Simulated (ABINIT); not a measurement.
# Sn2Ir (Fm-3m) in ABINIT: reference runs, part 2 of 2

ABINIT 10.8.3 (patched build).

## (3) Single point, PBE

run.py reads:

```python
import json, os
import numpy as np
from ase.units import GPa
from ase.calculators.abinit import Abinit, AbinitProfile
from ase.io import read

atoms = read('POSCAR')

profile = AbinitProfile(command='abinit', pp_paths=[os.path.abspath('pseudos')])
params = dict(
    pps='pawxml', xc='PBE',
    ecut=598.6505,
    pawecutdg=1197.301,
    kptopt=1,
    ngkpt=[7, 7, 7],
    nshiftk=1,
    shiftk=[0.0, 0.0, 0.0],
    ixc=11,
    nband=26,
    occopt=3,
    tsmear=0.05,
    nstep=100,
    tolvrs=1e-09,
    prtwf=0,
    prtden=0,
)

atoms.calc = Abinit(profile=profile, directory='run', **params)
energy = atoms.get_potential_energy()
forces = atoms.get_forces()
stress = atoms.get_stress()
print(f'energy {energy:.6f} eV')
print('forces (eV/A)')
print(np.round(forces, 5))
print('stress (GPa, Voigt, tension positive)', np.round(stress / GPa, 4))
json.dump(dict(energy=energy, forces=forces.tolist(), stress=stress.tolist(), cell=atoms.cell.tolist(), frac=atoms.get_scaled_positions(wrap=False).tolist()), open('results.json', 'w'))
```

POSCAR reads:

```
Sn2Ir
1.0
    0.0000000000      3.1690000000      3.1690000000
    3.1690000000      0.0000000000      3.1690000000
    3.1690000000      3.1690000000      0.0000000000
Ir Sn
1 2
Direct
    0.0000000000      0.0000000000      0.0000000000
    0.7500000000      0.7500000000      0.7500000000
    0.2500000000      0.2500000000      0.2500000000
```

Potentials or basis: JTH PAW PBE v2.0.

On the command line:

```sh
$ python run.py
```

Log:

```text
energy -5891.372292 eV
forces (eV/A)
[[ 0. -0.  0.]
 [ 0. -0. -0.]
 [-0.  0. -0.]]
stress (GPa, Voigt, tension positive) [-5.2555 -5.2555 -5.2555  0.      0.      0.    ]
```

abinit.in:

```text
ecut 598.6505 eV
ixc 11
kptopt 1
natom 3
nband 26
ngkpt
7 7 7
nshiftk 1
nsppol 1
nstep 100
occopt 3
pawecutdg 1197.301 eV
prtden 0
prtwf 0
shiftk
0.0 0.0 0.0
tolvrs 1e-09
tsmear 0.05 eV
#Definition of the unit cell
acell
1.00000000000000 1.00000000000000 1.00000000000000 Angstrom
rprim
0.00000000000000 3.16900000000000 3.16900000000000
3.16900000000000 0.00000000000000 3.16900000000000
3.16900000000000 3.16900000000000 0.00000000000000
chkprim 0 # Allow non-primitive cells
#Definition of the atom types
ntypat 2
znucl 50 77
#Enumerate different atomic species
typat
 2 1 1
pseudos "./pseudos/Sn.GGA_PBE-JTH.xml,
./pseudos/Ir.GGA_PBE-JTH.xml"
#Definition of the atoms
xcart
0.00000000000000 0.00000000000000 0.00000000000000
8.98281313916584 8.98281313916584 8.98281313916584
2.99427104638861 2.99427104638861 2.99427104638861
chkexit 1 # abinit.exit file in the running directory terminates after the current SCF
```

abinit.abo:

```text
.Version 10.8.3 of ABINIT
 Symmetries : space group Fm -3 m (#225); Bravais cF (face-center cubic)
================================================================================
 Values of the parameters that define the memory need of the present run
     intxc =       0    ionmov =       0      iscf =      17    lmnmax =      18
     lnmax =       6     mgfft =      36  mpssoang =       3    mqgrid =    3001
     natom =       3  nloc_mem =       2    nspden =       1   nspinor =       1
    nsppol =       1      nsym =      48    n1xccc =       1    ntypat =       2
    occopt =       3   xclevel =       2
       mpw =        2129          nfft =       46656          nkpt =          20
 PAW method is used; the additional fine FFT grid is defined by:
   mgfftf=        54    nfftf =    157464
================================================================================
================================================================================

--------------------------------------------------------------------------------
------------- Echo of variables that govern the present computation ------------
--------------------------------------------------------------------------------
 -outvars: echo values of preprocessed input variables --------
            acell      1.8897261259E+00  1.8897261259E+00  1.8897261259E+00 Bohr
              amu      1.18710000E+02  1.92220000E+02
          chkexit           1
          chkprim           0
             ecut      2.20000001E+01 Hartree
              ixc          11
         kptrlatt        7    0    0      0    7    0      0    0    7
          kptrlen      5.92835421E+01
            natom           3
[... 239 lines left out ...]
comment             : 'Components of total free energy, including PAW core contributions'
Total energy        : -3.01825952188743E+04
Total energy DC     : -3.01825952208684E+04
Total energy (eV)   : -8.21310256406887E+05
Total energy DC (eV): -8.21310256461150E+05
...

 Cartesian components of stress tensor (hartree/bohr^3)
  sigma(1 1)= -1.78631607E-04  sigma(3 2)=  0.00000000E+00
  sigma(2 2)= -1.78631607E-04  sigma(3 1)=  0.00000000E+00
  sigma(3 3)= -1.78631607E-04  sigma(2 1)=  0.00000000E+00

-Cartesian components of stress tensor (GPa)         [Pressure=  5.2555E+00 GPa]
- sigma(1 1)= -5.25552333E+00  sigma(3 2)=  0.00000000E+00
- sigma(2 2)= -5.25552333E+00  sigma(3 1)=  0.00000000E+00
- sigma(3 3)= -5.25552333E+00  sigma(2 1)=  0.00000000E+00

== END DATASET(S) ==============================================================
================================================================================

 -outvars: echo values of variables after computation  --------
            acell      1.8897261259E+00  1.8897261259E+00  1.8897261259E+00 Bohr
           etotal     -2.1650394040E+02
            fcart      2.3418377383E-31 -1.4051026430E-30  2.5760215121E-30
                       1.4636485864E-30 -8.7818915185E-31 -1.4636485864E-30
                      -1.6978323602E-30  2.2832917948E-30 -1.1123729257E-30
            rprim      0.0000000000E+00  3.1690000000E+00  3.1690000000E+00
                       3.1690000000E+00  0.0000000000E+00  3.1690000000E+00
                       3.1690000000E+00  3.1690000000E+00  0.0000000000E+00
           strten     -1.7863160730E-04 -1.7863160730E-04 -1.7863160730E-04
                       0.0000000000E+00  0.0000000000E+00  0.0000000000E+00
           xangst      0.0000000000E+00  0.0000000000E+00  0.0000000000E+00
                       4.7535000000E+00  4.7535000000E+00  4.7535000000E+00
                       1.5845000000E+00  1.5845000000E+00  1.5845000000E+00
             xred      0.0000000000E+00  0.0000000000E+00  0.0000000000E+00
                       7.5000000000E-01  7.5000000000E-01  7.5000000000E-01
                       2.5000000000E-01  2.5000000000E-01  2.5000000000E-01
 Calculation completed.
```

Results:

| Quantity | Value |
| --- | --- |
| Free energy | -5891.3723 eV |
| Pressure | 5.3 GPa |
| Band gap on the k mesh | none (metal or under the smearing width) |
| Valence electrons inside the program's atomic spheres | Ir 13.64; Sn 12.00 |

Levels at points of the mesh, in eV from the Fermi level:
| k point | band 18 | band 19 | band 20 | band 21 | band 22 | band 23 | band 24 | band 25 | band 26 |
| --- | --- | --- | --- | --- | --- | --- | --- | --- | --- |
| (0.00, 0.00, 0.00) | -2.18 | -2.14 | -2.14 | 3.62 | 3.62 | 3.62 | 3.95 | 3.95 | 3.95 |

Spin-orbit coupling is left out, which matters for the levels of Ir.

## (4) Single point, PBE (atoms moved at random, drawn with an rms of 0.05 Å)

run.abi reads:

```
# Pseudopotentials
pp_dirpath "./"
pseudos "Ir.GGA_PBE-JTH.xml, Sn.GGA_PBE-JTH.xml"

# Structure
acell 3*1.0 Angstrom
rprim
     0.0000000000     3.1690000000     3.1690000000
     3.1690000000     0.0000000000     3.1690000000
     3.1690000000     3.1690000000     0.0000000000
ntypat 2
znucl 77 50
natom 3
typat 1 2 2
xred
    -0.0143340000     0.0127360000    -0.0045100000
     0.7592850000     0.7476920000     0.7362030000
     0.2471680000     0.2575440000     0.2459430000
chkprim 0
chksymtnons 0
tolsym 1.0e-6

# Plane-wave basis
ecut 598.650497 eV
pawecutdg 44.0

# k points
kptopt 1
ngkpt 7 7 7
nshiftk 1
shiftk 0.0 0.0 0.0

# Exchange and correlation
ixc 11

# Bands and occupations
nband 26
occopt 3
tsmear 0.05 eV

# SCF cycle
nstep 100
tolvrs 1.0e-9

# Output
iomode 3
prtwf 0
prtden 0
prteig 0
prtebands 0
enunit 2
```

Potentials or basis: JTH PAW PBE v2.0.

On the command line:

```sh
$ abinit run.abi > log 2>&1
```

run.abo:

```text
.Version 10.8.3 of ABINIT
 Symmetries : space group P1 (#  1); Bravais aP (primitive triclinic)
================================================================================
 Values of the parameters that define the memory need of the present run
     intxc =       0    ionmov =       0      iscf =      17    lmnmax =      18
     lnmax =       6     mgfft =      36  mpssoang =       3    mqgrid =    3001
     natom =       3  nloc_mem =       2    nspden =       1   nspinor =       1
    nsppol =       1      nsym =       1    n1xccc =       1    ntypat =       2
    occopt =       3   xclevel =       2
       mpw =        2129          nfft =       46656          nkpt =         172
 PAW method is used; the additional fine FFT grid is defined by:
   mgfftf=        54    nfftf =    157464
================================================================================
================================================================================

--------------------------------------------------------------------------------
------------- Echo of variables that govern the present computation ------------
--------------------------------------------------------------------------------
 -outvars: echo values of preprocessed input variables --------
            acell      1.8897261259E+00  1.8897261259E+00  1.8897261259E+00 Bohr
              amu      1.92220000E+02  1.18710000E+02
          chkprim           0
      chksymtnons           0
             ecut      2.20000000E+01 Hartree
           enunit           2
                       outvar_i_n : Printing only first  50 k-points.
              ixc          11
                       outvar_i_n : Printing only first  50 k-points.
         kptrlatt        7    0    0      0    7    0      0    0    7
          kptrlen      5.92835421E+01
            natom           3
            nband          26
            ngfft          36      36      36
          ngfftdg          54      54      54
             nkpt         172
            nstep         100
             nsym           1
           ntypat           2
                       prtocc : prtvol=0, do not print more k-points.
           occopt           3
        pawecutdg      4.40000000E+01 Hartree
         pawxcdev           0
           prtden           0
        prtebands           0
           prteig           0
            prtwf           0
            rprim      0.0000000000E+00  3.1690000000E+00  3.1690000000E+00
                       3.1690000000E+00  0.0000000000E+00  3.1690000000E+00
                       3.1690000000E+00  3.1690000000E+00  0.0000000000E+00
          spgroup           1
           tolsym      1.00000000E-06
           tolvrs      1.00000000E-09
           tsmear      1.83746611E-03 Hartree
            typat      1  2  2
           useylm           1
                       outvars : Printing only first  50 k-points.
           xangst      2.6068194000E-02 -5.9716636000E-02 -5.0640620000E-03
                       4.7024632550E+00  4.7392014720E+00  4.7756101130E+00
                       1.5955503030E+00  1.5626687590E+00  1.5994323280E+00
            xcart      4.9261747257E-02 -1.1284808720E-01 -9.5696902646E-03
                       8.8863676691E+00  8.9557928376E+00  9.0245951977E+00
                       3.0151530928E+00  2.9530159800E+00  3.0224890568E+00
             xred     -1.4334000000E-02  1.2736000000E-02 -4.5100000000E-03
                       7.5928500000E-01  7.4769200000E-01  7.3620300000E-01
                       2.4716800000E-01  2.5754400000E-01  2.4594300000E-01
            znucl       77.00000   50.00000

================================================================================

 chkinp: Checking input parameters for consistency.

================================================================================
== DATASET  1 ==================================================================
[... 131 lines left out ...]
    3       0.026719528856      0.024390778728      0.033632206863

 cartesian coordinates (angstrom) at end:
    1      0.02606819400000    -0.05971663600000    -0.00506406200000
    2      4.70246325500000     4.73920147200000     4.77561011300000
    3      1.59555030300000     1.56266875900000     1.59943232800000

 cartesian forces (hartree/bohr) at end:
    1     -0.00802351384757     0.00683189112175     0.00311833334887
    2      0.01067610923721    -0.00386860579457    -0.00160595267217
    3     -0.00265259538964    -0.00296328532719    -0.00151238067671
 frms,max,avg= 5.4813282E-03 1.0676109E-02   3.898E-05 -3.919E-05  5.309E-05 h/b

 cartesian forces (eV/Angstrom) at end:
    1     -0.41258567074665     0.35130996649192     0.16035114798825
    2      0.54898760995280    -0.19893170834235    -0.08258140672799
    3     -0.13640193920615    -0.15237825814957    -0.07776974126026
 frms,max,avg= 2.8186123E-01 5.4898761E-01   2.005E-03 -2.015E-03  2.730E-03 e/A
 length scales=  1.889726125908  1.889726125908  1.889726125908 bohr
              =  1.000000000000  1.000000000000  1.000000000000 angstroms
 Fermi (or HOMO) energy (hartree) =   0.32221   Average Vxc (hartree)=  -0.40768
 Eigenvalues (hartree) for nkpt= 172  k points:
 kpt#   1, nband= 26, wtk=  0.00292, kpt=  0.0000  0.0000  0.0000 (reduced coord)
  -1.46111   -1.46033   -1.45965   -0.46998   -0.46990   -0.46567   -0.46551   -0.46544
  -0.45981   -0.45971   -0.45959   -0.45482   -0.45475   -0.10251    0.15916    0.16021
   0.16193    0.24282    0.24311    0.24324    0.45010    0.45588    0.46058    0.46259
   0.46624    0.46765
      occupation numbers for kpt#   1
   2.00000    2.00000    2.00000    2.00000    2.00000    2.00000    2.00000    2.00000
   2.00000    2.00000    2.00000    2.00000    2.00000    2.00000    2.00000    2.00000
   2.00000    2.00000    2.00000    2.00000    0.00000    0.00000    0.00000    0.00000
   0.00000    0.00000
 prteigrs : prtvol=0 or 1, do not print more k-points.

 Fermi (or HOMO) energy (eV) =   8.76788   Average Vxc (eV)= -11.09361
 Eigenvalues (   eV  ) for nkpt= 172  k points:
 kpt#   1, nband= 26, wtk=  0.00292, kpt=  0.0000  0.0000  0.0000 (reduced coord)
 -39.75878  -39.73755  -39.71905  -12.78893  -12.78675  -12.67164  -12.66722  -12.66535
 -12.51200  -12.50925  -12.50620  -12.37633  -12.37433   -2.78947    4.33101    4.35961
   4.40646    6.60742    6.61526    6.61898   12.24773   12.40517   12.53301   12.58764
  12.68717   12.72548
 prteigrs : prtvol=0 or 1, do not print more k-points.

--- !EnergyTerms
iteration_state     : {dtset: 1, }
comment             : Components of total free energy in Hartree
kinetic             :  3.33075541024122E+01
hartree             :  6.15950759470616E+01
xc                  : -1.73626403488315E+01
Ewald energy        : -1.63997867238054E+02
psp_core            :  8.65946356570461E+00
local_psp           : -1.77493758484228E+02
PAW spherical_terms :  3.87896968530901E+01
internal            : -2.16502475602845E+02
'-kT*entropy'       : -3.53836473279103E-04
total_energy        : -2.16502829439318E+02
total_energy_eV     : -5.89134211522103E+03
...

--- !EnergyTermsDC
iteration_state     : {dtset: 1, }
comment             : '"Double-counting" decomposition of free energy'
band_energy         : -1.50178930585803E+01
Ewald energy        : -1.63997867238054E+02
psp_core            :  8.65946356570461E+00
xc_dc               : -6.53877045324549E+01
PAW spherical_terms :  1.92415220432747E+01
internal            : -2.16502479220109E+02
'-kT*entropy'       : -3.53836473279103E-04
total_energy_dc     : -2.16502833056583E+02
total_energy_dc_eV  : -5.89134221365181E+03
...

--- !EnergyTermsWithPAWCore
iteration_state     : {dtset: 1, }
comment             : 'Components of total free energy, including PAW core contributions'
Total energy        : -3.01825941099114E+04
Total energy DC     : -3.01825941135287E+04
Total energy (eV)   : -8.21310226230470E+05
Total energy DC (eV): -8.21310226328901E+05
...

 Cartesian components of stress tensor (hartree/bohr^3)
  sigma(1 1)= -1.91079054E-04  sigma(3 2)=  3.59436633E-05
  sigma(2 2)= -1.84828148E-04  sigma(3 1)= -1.05243583E-06
  sigma(3 3)= -1.86213644E-04  sigma(2 1)=  2.61249848E-06

-Cartesian components of stress tensor (GPa)         [Pressure=  5.5127E+00 GPa]
- sigma(1 1)= -5.62173986E+00  sigma(3 2)=  1.05749909E+00
- sigma(2 2)= -5.43783187E+00  sigma(3 1)= -3.09637310E-02
- sigma(3 3)= -5.47859455E+00  sigma(2 1)=  7.68623591E-02

== END DATASET(S) ==============================================================
================================================================================

 -outvars: echo values of variables after computation  --------
            acell      1.8897261259E+00  1.8897261259E+00  1.8897261259E+00 Bohr
           etotal     -2.1650283306E+02
            fcart     -8.0235138476E-03  6.8318911218E-03  3.1183333489E-03
                       1.0676109237E-02 -3.8686057946E-03 -1.6059526722E-03
                      -2.6525953896E-03 -2.9632853272E-03 -1.5123806767E-03
            rprim      0.0000000000E+00  3.1690000000E+00  3.1690000000E+00
                       3.1690000000E+00  0.0000000000E+00  3.1690000000E+00
                       3.1690000000E+00  3.1690000000E+00  0.0000000000E+00
           strten     -1.9107905397E-04 -1.8482814849E-04 -1.8621364374E-04
                       3.5943663340E-05 -1.0524358260E-06  2.6124984843E-06
           xangst      2.6068194000E-02 -5.9716636000E-02 -5.0640620000E-03
                       4.7024632550E+00  4.7392014720E+00  4.7756101130E+00
                       1.5955503030E+00  1.5626687590E+00  1.5994323280E+00
             xred     -1.4334000000E-02  1.2736000000E-02 -4.5100000000E-03
                       7.5928500000E-01  7.4769200000E-01  7.3620300000E-01
                       2.4716800000E-01  2.5754400000E-01  2.4594300000E-01
 Calculation completed.
```

What came out:

```
Free energy                                           : -5891.3422 eV
Pressure                                              : 5.5 GPa
Largest force                                         : 0.590 eV/Å
Band gap on the k mesh                                : none (metal or under the smearing width)
Valence electrons inside the program's atomic spheres : Ir 13.64; Sn 12.01
```

Forces on the atoms (eV/Å):
```
Ir  -0.413  0.351  0.160
Sn   0.549 -0.199 -0.083
Sn  -0.136 -0.152 -0.078
```

Levels at points of the mesh, in eV from the Fermi level:
```
           k point  band 19  band 20  band 21  band 22  band 23  band 24  band 25  band 26
(0.00, 0.00, 0.00)    -2.15    -2.15     3.48     3.64     3.77     3.82     3.92     3.96
```
